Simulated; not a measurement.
## VAg$_{3}$O$_{4}$: how the SCF end depends on the start

System: VAg$_{3}$O$_{4}$, an experimental structure (space group I-42m); the cell holds 8 atoms. Sizeable forces remain on the atoms, so the positions aren't those of the computed minimum. Source: COD entry 4001678; the sample's temperature and pressure aren't taken into account, and it need not be the stable phase.

```yaml
crystal:
  lattice:
    - [-2.48975, 2.48975, 4.86355]
    - [2.48975, -2.48975, 4.86355]
    - [2.48975, 2.48975, -4.86355]
  atoms:
    - { symbol: Ag, position: [0.50000, 0.50000, 0.00000] }
    - { symbol: V, position: [0.00000, 0.00000, 0.00000] }
    - { symbol: Ag, position: [0.25000, 0.75000, 0.50000] }
    - { symbol: Ag, position: [0.75000, 0.25000, 0.50000] }
    - { symbol: O, position: [0.09890, 0.70050, 0.00000] }
    - { symbol: O, position: [0.29950, 0.29950, 0.39840] }
    - { symbol: O, position: [0.70050, 0.09890, 0.00000] }
    - { symbol: O, position: [0.90110, 0.90110, 0.60160] }
```

Atoms are numbered from 1 in the order listed.

Computed with DFT, PBE+U, PAW, plane waves, scalar-relativistic in a development build ahead of 0.2.0.

* Hubbard term (Dudarev form): U − J = 3.25 eV on V d, on Löwdin-orthonormalised all-electron atomic orbitals
* Plane-wave cutoff: 420 eV
* k-point mesh: 4×4×5 (Γ-centred)
* Occupations: Gaussian smearing, 0.05 eV
* Valence electrons: 94

With one magnetic atom in the cell its copies can only be parallel; orders in a larger cell may lie lower.

The mesh has less symmetry than the lattice, which lowers the symmetry of the run.

Machine: 2 threads of x86-64 server CPU, on a shared host.

Plain SCF: the run stops at the first self-consistent solution. The default search lets the program follow hints of a lower state (another filling of open shells, a soft direction), where it sees any. The standard search can try other orders and fillings too, with no guarantee of the lowest state. With a search on, the program may also reshape the start on open shells.

State 1 (lowest found): non-magnetic, a gap of 0.54 eV on the k-mesh; pressure 5.8 GPa. Reached from:
- the moments in brackets, symmetry off, default search [V2 2.00 μB]: 17 iterations, 29 s
- the moments in brackets, symmetry off, plain SCF [V2 2.00 μB]: 17 iterations, 28 s
- usual moment, plain SCF [V2 2.00 μB]: 17 iterations, 19 s
- usual moment times 0.5, plain SCF [V2 1.00 μB]: 17 iterations, 18 s
- usual moment, default search for lower states [V2 2.00 μB]: 17 iterations, 19 s
- the moments in brackets, standard search for lower states [V2 2.00 μB]: 37 iterations, 35 s
- whole orbital fillings typed, random choice 3 of orbitals (V2 3 up 0 down), symmetry off, plain SCF [spin density started apart from these, at V2 2.00 μB]: 19 iterations, 29 s
- whole orbital fillings typed, random choice 1 of orbitals (V2 3 up 0 down), symmetry off, plain SCF [spin density started apart from these, at V2 2.00 μB]: 19 iterations, 29 s
- usual moment scaled by 0.2, plain SCF [V2 0.40 μB]: 17 iterations, 17 s
- whole orbital fillings typed, random choice 2 of orbitals (V2 3 up 0 down), symmetry off, plain SCF [spin density started apart from these, at V2 2.00 μB]: 18 iterations, 29 s
- spin on, no moments given (the program may seed its own), plain SCF: 15 iterations, 11 s
- no spin polarisation: 11 iterations, 6.5 s

The 12 converged runs end in 1 distinct state. Spin polarisation gains nothing here: every starting moment dies out. A lower state, such as a non-collinear one or one in a larger cell, can't be excluded.

Timing: 12 timed runs behind this (inputs of 8 atoms) needed 6.5 to 35 s of wall time each (median 24 s), on 2 threads (processor not recorded).
